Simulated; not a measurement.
Input and command of a calculation (plane waves; scalar-relativistic PAW potentials unless the input names others):

```yaml
crystal:
  lattice:
    - [0.0, 2.269, 2.269]
    - [2.269, 0.0, 2.269]
    - [2.269, 2.269, 0.0]
  atoms:
    - { symbol: B, position: [0.0, 0.0, 0.0] }
    - { symbol: P, position: [0.25, 0.25, 0.25] }
basis:
  ecutwfc: "120 eV"
kpoints:
  mp_grid: { grid: [10, 10, 10] }
hamiltonian:
  xc: pbe
scf:
  occupations: { method: gaussian, width: 0.02 }
  max_iter: 75
output:
  forces: true
  eigenvalues: true
  stress: true
```

```bash
dft run input.yaml --threads 1 --pin off --max-ram 2560MiB --backend cpu --events-out ev --progress --plain --runs-dir out
```

Abridged log:
```
Pseudopotentials: kind: paw
Pseudopotential: B, paw, valence charge 3, recommended cutoff 420 eV (normal)
Pseudopotential: P, paw, valence charge 5, recommended cutoff 420 eV (normal)
Functional definition: PBE
Crystal: 2 atoms, lattice volume = 23.363 Å³
Basis set: ecut = 120 eV, 65 PW (Γ), exchange–correlation on 24×24×24 points (8 copies of the dense FFT grid, shifted against one another)
Bands: 8, of which v1, the nominal top of the filled ones, is band 4 counted from 1 (3 counted from 0)
Symmetry: 24 space group operations
Space group: F-43m (ITA 216), of the structure as read, at distance tolerance 2.9e-5 Å
k-points: 47 of 1000 (time reversal used)
Initial density: superposition of atomic densities (neutral atoms: chi_scale 0, normalization atom), corrected by the library's trained network
Initial wavefunctions: pseudopotential atomic-orbital guess
Functional: x = pbe(κ = 0.804, μ = 0.21951497), c = pbe(β = 0.06672455)
SCF iter   1: F=—  HF=-906.956639 eV  |F-HF|=—  |Δ(HF+E_count)|=         —  Δρ=4.72e-2  dr2=3.56e-1  ethr=1.77e-3  ⟨swp⟩=5.7  Hψ=2694  notcnv=0
SCF iter   2: F=—  HF=-906.853590 eV  |F-HF|=—  |Δ(HF+E_count)|=   1.03e-1  Δρ=2.11e-2  dr2=4.14e-2  ethr=1.77e-3  ⟨swp⟩=2.9  Hψ=1095  notcnv=0
SCF iter   3: F=—  HF=-906.852282 eV  |F-HF|=—  |Δ(HF+E_count)|=   1.31e-3  Δρ=6.64e-3  dr2=3.23e-3  ethr=5.17e-4  ⟨swp⟩=2.6  Hψ=627  notcnv=0
SCF iter   4: F=—  HF=-906.852977 eV  |F-HF|=—  |Δ(HF+E_count)|=   6.95e-4  Δρ=8.51e-4  dr2=8.36e-5  ethr=4.04e-5  ⟨swp⟩=3.0  Hψ=750  notcnv=0
SCF iter   5: F=—  HF=-906.851367 eV  |F-HF|=—  |Δ(HF+E_count)|=   1.61e-3  Δρ=4.42e-5  dr2=2.79e-7  ethr=1.04e-6  ⟨swp⟩=1.0  Hψ=376  notcnv=0
SCF iter   6: F=-906.851367 eV  HF=-906.851367 eV  |F-HF|=9.63e-10  |Δ(HF+E_count)|=   2.85e-7  Δρ=7.69e-6  dr2=7.21e-9  ethr=1.25e-9  ⟨swp⟩=4.9  Hψ=1791  notcnv=0
SCF 1 converged in 6 iterations: F = -906.851367 eV  dr2 = 7.21e-9
SCF converged after 6 iterations
Free energy (F): -906.851367 eV
Harris-Foulkes:  -906.851367 eV  (|F-HF|=9.63e-10)
Internal energy: -906.851367 eV  (E = F + TS)
E sigma→0 (E₀):  -906.851367 eV
Fermi energy:    10.439627 eV
--- Forces (eV/Å), atoms counted from 1 ---
  atom   1  B      0.00000000     0.00000000     0.00000000
  atom   2  P      0.00000000     0.00000000     0.00000000
--- Stress (GPa, compression-positive) ---
       17.489074       0.000000       0.000000
        0.000000      17.489074       0.000000
        0.000000       0.000000      17.489074
  P = ⅓ Tr σ = 17.4891 GPa (174.891 kbar)
```

Task: What is wrong with this input?

Result: The fault is a cutoff far too low (basis.ecutwfc: 420 → "120 eV", the first being the value of the sound run). Setting it back cures it. The log, from which this was withheld above, says: «Warning: basis.ecutwfc = 120 eV is below the records' recommended 420 eV, and the density's cutoff is lower with it unless basis.ecutrho_ratio is high enough to keep the records' density cutoff: compare with a run at a higher cutoff» The run converged all the same, with an energy at zero smearing 2.8 eV/atom above the reference's, pressure 17.49 GPa, largest force 0.000 eV/Å, gap on the mesh 0.99 eV, so convergence alone doesn't show that an input is right. A reference run from the same start on usual settings converged with pressure 1.13 GPa, largest force 0.000 eV/Å, gap on the mesh 1.24 eV.

The run took 0.7 s on 1 thread of Intel(R) Xeon(R) Platinum 8259CL CPU @ 2.50GHz (Skylake/Cascade Lake), with other jobs on the host, peak memory 0.3 GiB.